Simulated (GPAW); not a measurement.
TaSeS:

```
Ta Se S
1.0
     3.43333    0.00000    0.00000
    -1.71666    2.97335    0.00000
     0.00000    0.00000    6.39995
Ta Se S
1 1 1
Direct
  0.00000 0.00000 0.01060
  0.66667 0.33333 0.74391
  0.33333 0.66667 0.24549
```

The cell comes from a database or a generator and needn't be the stable form of this composition.

Base run:

| Quantity | Value |
| --- | --- |
| Program | GPAW 26.7.0 |
| Functional | PBEsol |
| Potentials or basis | PAW data sets generated in the run's folder for this functional |
| Cutoff | 600 eV |
| Basis | pw |
| k mesh | 9 × 9 × 4 |
| Occupations | fermi-dirac, width 0.05 eV |
| Spin | no spin polarisation |
| Hubbard terms | Ta d U = 2 eV |

Its results: pressure -2.7 GPa; largest force 0.309 eV/Å.

**Question.** The run is repeated on the same cell with these changes: hubbard terms from Ta d U = 2 eV to Ta d U = 6 eV. What comes out?

**Answer.** Pressure 0.8 GPa; largest force 0.178 eV/Å.

Caveats: this functional lacks dispersion, which binds the layers, so the pressure and a relaxed spacing across them are unreliable; U without spin polarisation on a metal has little footing.

Not every run made on this cell is shown here.

Timing: of two timed runs behind this (PBEsol+U band structure; inputs of 3 atoms), the shorter took 1.9 min of wall time and the longer 2 min, on one thread of Arm Neoverse V1. The hosts were shared with other jobs.
